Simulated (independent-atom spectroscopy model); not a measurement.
**Electron backscattering and penetration of Ba₃Al₅**

Material: Ba₃Al₅, density 3.837 g/cm³ (from a DFT-relaxed cell). Monte Carlo simulation with 6000 electron tracks, free-atom Dirac elastic cross sections and the Joy-Luo stopping power; no straggling, secondaries or channelling.

Beam tilt 45° from the normal.

| beam (keV) | backscatter coefficient | mean exit energy / beam energy | depth holding 99 % of tracks (nm) | median deposition depth (nm) | radius holding 90 % of exits (nm) |
| --- | --- | --- | --- | --- | --- |
| 5 | 0.44 | 0.74 | 260 | 70 | 160 |
| 7 | 0.45 | 0.74 | 440 | 120 | 260 |
| 25 | 0.47 | 0.77 | 3400 | 940 | 2000 |

Run: 1.4 s of CPU time on 1 thread of Intel(R) Xeon(R) Processor @ 2.60GHz (shared host), peak memory 0.87 GiB.
